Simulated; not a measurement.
Something may be wrong with this calculation of TiSi.

The input input.yaml:

```yaml
crystal:
  lattice:
    - [3.798949, 0.0, 0.0]
    - [0.0, 1.806697, 2.139481]
    - [0.0, -1.806697, 2.139481]
  atoms:
    - { symbol: Ti, position: [0.0, 0.044836, 0.044836] }
    - { symbol: Si, position: [0.5, 0.556664, 0.556664] }
hamiltonian:
  xc: lda
  pseudopotentials: { kind: paw }
kpoints:
  mp_grid: { grid: [7, 10, 10] }
scf:
  occupations: { method: fermi_dirac, width: 0.05 }
  max_iter: 75
output:
  forces: true
  stress: true
  eigenvalues: true
relax:
  f_tol: 0.01
  max_steps: 40
  cell: { stress_tol: 0.05 }
magnetization:
  spin_polarized: true
  initial_magnetization: 40
```

Potentials or basis: built-in PAW.

Launch:

```bash
$ dft run input.yaml --threads 2 --pin off --max-ram 5632MiB --backend cpu --events-out ev --progress --plain --runs-dir out
```

Output:

```text
Warning: where an SCF of this run starts from atoms to list the orders of its open shells, Ti (site 0, from 0) starts with 2.00 μB on its 3d shell, in the place of the 20.00 μB that the deck gives it: its open shells can hold no more by Hund's first rule. To start from spheres of the given moment, type scf.initial_density.shell_occupations: []
Warning: where an SCF of this run starts from atoms to list the orders of its open shells, Si (site 1, from 0) starts with 2.00 μB on its 3p shell, in the place of the 20.00 μB that the deck gives it: its open shells can hold no more by Hund's first rule. To start from spheres of the given moment, type scf.initial_density.shell_occupations: []
[... 121 lines left out ...]
SCF iter   3: F=—  HF=-3060.221264 eV  |F-HF|=—  |Δ(HF+E_count)|=   9.96e-5  Δρ=5.23e-5 (↑4.22e-5 ↓5.23e-5)  dr2=7.63e-7  dr2_m=5.00e-7  M=-0.000 μB ∫|m|=0.000 μB  β_m=0.67  ethr=6.49e-9  ⟨swp⟩=2.0  Hψ=10490  notcnv=0
SCF iter   4: F=—  HF=-3060.221265 eV  |F-HF|=—  |Δ(HF+E_count)|=   5.74e-7  Δρ=1.73e-5 (↑1.57e-5 ↓1.73e-5)  dr2=4.94e-8  dr2_m=5.90e-8  M=-0.000 μB ∫|m|=0.000 μB  β_m=0.76  ethr=4.77e-9  ⟨swp⟩=1.0  Hψ=8432  notcnv=0
SCF iter   5: F=—  HF=-3060.221265 eV  |F-HF|=—  |Δ(HF+E_count)|=   2.83e-7  Δρ=4.27e-6 (↑3.01e-6 ↓4.27e-6)  dr2=1.65e-8  dr2_m=1.27e-9  M=-0.000 μB ∫|m|=0.000 μB  β_m=0.79  ethr=3.09e-10  ⟨swp⟩=1.9  Hψ=9922  notcnv=0
SCF iter   6: F=-3060.221265 eV  HF=-3060.221265 eV  |F-HF|=3.62e-8  |Δ(HF+E_count)|=   7.69e-8  Δρ=4.36e-6 (↑4.25e-6 ↓4.36e-6)  dr2=4.12e-8  dr2_m=1.44e-11  M=-0.000 μB ∫|m|=0.000 μB  ethr=1.03e-10  ⟨swp⟩=2.8  Hψ=28055  notcnv=0
the starting moments were not kept: the SCF closed with an absolute magnetisation of 3.5e-6 μB, where they sum to 40 μB in size (2 sites). That is at most 0.1 of that sum. Measured as dr2_m measures the in/out step, that magnetisation stands 2.1e-12 eV from none, at or under the dr2_threshold of 8.0e-8 eV: it is no larger than a step whose dr2_m would equal this threshold.
SCF 6 converged in 6 iterations: F = -3060.221265 eV  dr2 = 4.12e-8
relax step   6: F+E_penalty+E_count = -3060.22126526 eV  Δ(F+E_penalty+E_count) = -4.193e-5 eV  max|allowed force component| = 2.867e-4 eV/Å  Δτ_max = 0.0016 Å  P = +0.002 GPa  Ω = 27.497 Å³  energy of the carried Pulay correction = +6.358e-4 eV  (6 SCF iters, dr2 threshold 7.99e-8 eV, accepted)
Initial wavefunctions: pseudopotential atomic-orbital guess (no wavefunctions were taken with the density)
```

**Question.** How did it end, and where is the flaw?

**Answer.** The calculation hadn't finished when its time ran out. The input holds a flaw that was put in on purpose: an impossible spin (magnetization = spin_polarized True, initial_magnetization 40).

A sound run on the same cell differs in these lines of the main input:
```diff
@@ -16 +15,0 @@
-  max_iter: 75
@@ -25,3 +23,0 @@
-magnetization:
-  spin_polarized: true
-  initial_magnetization: 40
```

Time and hardware: of two timed runs behind this (inputs of 2 atoms; 1 unconverged or failed), the shorter lasted 9 s of wall time and the longer 40 s, on 2 threads of Intel Xeon 6975P-C (Granite Rapids). The hosts were shared with other jobs. The program was a development build.
